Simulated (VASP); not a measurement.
LiBr: single point with PBEsol

LiBr:

```
CELL_PARAMETERS angstrom
3.45234 0.00000 0.00000
0.00000 3.45234 0.00000
0.00000 0.00000 3.45234
ATOMIC_POSITIONS crystal
Li 0.00000 0.00000 0.00000
Br 0.50000 0.50000 0.50000
```

The cell isn't the ideal one: Cs replaced by Li, lengths x 0.809, strained and moved within the space group.

```yaml
Program: VASP 6.6.1
Task: single point
Functional: PBEsol
Potentials_or_basis: VASP PAW PBE potentials, release 64 (Li_sv, Br)
Cutoff: 520 eV
k_mesh: 6 × 6 × 6
Occupations: gaussian, width 0.1 eV
Spin: no spin polarisation
```

| Property | Result |
| --- | --- |
| Band gap on the k mesh | 3.09 eV, indirect (least direct gap 3.71 eV) |

Levels at points of the mesh, in eV from the valence-band top:
| k point | band 1 | band 2 | band 3 | band 4 | band 5 | band 6 | band 7 | band 8 | band 9 | band 10 |
| --- | --- | --- | --- | --- | --- | --- | --- | --- | --- | --- |
| (0.00, 0.00, 0.00) | -45.39 | -14.55 | -0.97 | -0.97 | -0.97 | 3.09 | 7.13 | 7.13 | 11.55 | 11.55 |
| (0.50, 0.00, 0.00) | -45.39 | -14.07 | -4.37 | -0.41 | -0.41 | 4.56 | 8.41 | 8.61 | 8.61 | 9.02 |
| (0.50, 0.50, 0.00) | -45.39 | -13.60 | -3.69 | -3.69 | 0.00 | 3.71 | 8.71 | 8.71 | 9.07 | 11.40 |
| (0.50, 0.50, 0.50) | -45.39 | -13.17 | -2.78 | -2.78 | -2.78 | 3.88 | 3.88 | 3.88 | 9.47 | 17.57 |

Run time: 10 s on 1 thread of Intel(R) Xeon(R) Platinum 8259CL CPU @ 2.50GHz (Skylake/Cascade Lake), with other jobs on the host, peak memory 0.15 GiB.

 A k mesh can miss the band edges.
